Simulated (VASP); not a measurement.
A calculation with VASP 6.6.1 of ZnNi (ASE script, structure from a POSCAR):

run.py

```python
from ase.calculators.vasp import Vasp
from ase.dft.bandgap import bandgap
from ase.io import read

atoms = read('POSCAR')
atoms.set_initial_magnetic_moments([0.0, 1.0])
calc = Vasp(
    directory='calc',
    xc='lda',
    pp='LDA',
    setups='minimal',
    prec='Accurate',
    encut=500,
    ediff=1e-07,
    ismear=0,
    sigma=0.1,
    lreal=False,
    lasph=True,
    nelm=100,
    algo='Fast',
    isif=2,
    lwave=False,
    lcharg=True,
    ispin=2,
    lorbit=11,
    lmaxmix=4,
    lelf=True,
    lvhar=True,
    kpts=[9, 9, 9],
    gamma=True,
)
atoms.calc = calc

print('energy (eV):', atoms.get_potential_energy())
print('free energy (eV):', atoms.get_potential_energy(force_consistent=True))
print('forces (eV/A):')
print(atoms.get_forces())
print('stress (eV/A^3, Voigt):', atoms.get_stress())
print('Fermi level (eV):', calc.get_fermi_level())
print('moment (muB):', atoms.get_magnetic_moment())
print('site moments (muB):', atoms.get_magnetic_moments())
gap, top, bottom = bandgap(calc)
print('band gap (eV):', gap, 'from (spin, k, band)', top, 'to', bottom)
```

File POSCAR:

```
ZnNi
1.0
    2.9083000000      0.0000000000      0.0000000000
    0.0000000000      2.9083000000      0.0000000000
    0.0000000000      0.0000000000      2.9083000000
Zn Ni
1 1
Direct
    0.5000000000      0.5000000000      0.5000000000
    0.0000000000      0.0000000000      0.0000000000
```

Potentials or basis: VASP PAW LDA potentials, release 64 (Zn, Ni).

Command:

```console
$ python run.py
```

Problem. Write the same calculation in another form: native input, structure from a POSCAR.

Solution. As run:

Contents of INCAR:

```
SYSTEM = ZnNi
ALGO = Normal
EDIFF = 1E-6
ENCUT = 500
GGA = CA
ISIF = 2
ISMEAR = 0
ISPIN = 2
LASPH = .True.
LCHARG = .False.
LMAXMIX = 4
LORBIT = 11
LREAL = .False.
LWAVE = .False.
MAGMOM = 0 1
NELM = 150
PREC = Accurate
SIGMA = 0.1
```

Contents of KPOINTS:

```
k-points
0
Gamma
  9 9 9
  0 0 0
```

POSCAR

```
ZnNi
1.0
    2.9083000000      0.0000000000      0.0000000000
    0.0000000000      2.9083000000      0.0000000000
    0.0000000000      0.0000000000      2.9083000000
Zn Ni
1 1
Direct
    0.5000000000      0.5000000000      0.5000000000
    0.0000000000      0.0000000000      0.0000000000
```

Potentials or basis: VASP PAW LDA potentials, release 64 (Zn, Ni).

Launch:

```sh
$ cat potpaw_LDA.64/Zn/POTCAR potpaw_LDA.64/Ni/POTCAR > POTCAR
$ mpirun -np 1 vasp_std > vasp.out
```

Both were run:

|  | ASE script, structure from a POSCAR | native input, structure from a POSCAR |
| --- | --- | --- |
| Pressure | -14.9 GPa | -14.8 GPa |
| Band gap on the k mesh | none (metal or under the smearing width) | none (metal or under the smearing width) |
| Net moment | 0.00 μB per cell | 0.00 μB per cell |
| Valence electrons inside the program's atomic spheres | Zn 10.89; Ni 9.26 | Zn 10.89; Ni 9.26 |

Keys that steer only the numerical path or the files written may differ.

Of two timed runs behind this (LDA single point; inputs of 2 atoms), the shorter needed 30 s of wall time and the longer 68 s, on one MPI rank of AMD EPYC 7R43 (Zen 3). The hosts were shared with other jobs.
